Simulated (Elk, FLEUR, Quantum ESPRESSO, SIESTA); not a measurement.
**SnSe: programs and potentials compared**

```
Sn Se
1.0
     0.00000    3.01000    3.01000
     3.01000    0.00000    3.01000
     3.01000    3.01000    0.00000
Sn Se
1 1
Direct
  0.00000 0.00000 0.00000
  0.50000 0.50000 0.50000
```

Measurements of this composition are mostly on another form, of space group No. 62.

Alike in all runs: task equation of state; functional PBEsol; k mesh 8 × 8 × 8; occupations fermi-dirac, width 0.05 eV; no spin polarisation; no spin-orbit coupling.

```tsv
program and potentials	plane-wave cutoff (eV)	notes	equilibrium volume (Å³/atom)	bulk modulus (GPa)
Elk, all-electron APW+lo, large basis	-	-	26.27	56.1
SIESTA, files PseudoDojo sr-pbesol-0.4.1-standard, DZP (energy shift 0.003 Ry; two zetas on semicore shells)	-	atomic basis	27.14	57.4
FLEUR, all-electron, FLAPW	-	-	26.28	56.0
Quantum ESPRESSO, PseudoDojo 0.4.1 SR PBEsol standard	1170	-	26.28	56.3
```

The equilibrium volume spans 26.27 (Elk, all-electron APW+lo, large basis) to 27.14 Å³/atom (SIESTA, files PseudoDojo sr-pbesol-0.4.1-standard, DZP (energy shift 0.003 Ry; two zetas on semicore shells)), with all-electron results at 26.27 to 26.28. The bulk modulus spans 56.0 (FLEUR, all-electron, FLAPW) to 57.4 GPa (SIESTA, files PseudoDojo sr-pbesol-0.4.1-standard, DZP (energy shift 0.003 Ry; two zetas on semicore shells)), with all-electron results at 56.0 to 56.1. Rows in atomic bases carry the error of their basis and grid, which can be large.

Differences between rows come from potentials, basis sets and numerical settings, since the functional is the same but for its coding. Runs on potential files found faulty are left out.

Wall times with 2 atoms in the input: PBEsol equation of state in Quantum ESPRESSO, 6.4 min on one thread of Intel Xeon Platinum 8175M (Skylake/Cascade Lake). The hosts were shared with other jobs, which can slow a run. Quantum ESPRESSO was version 7.5.
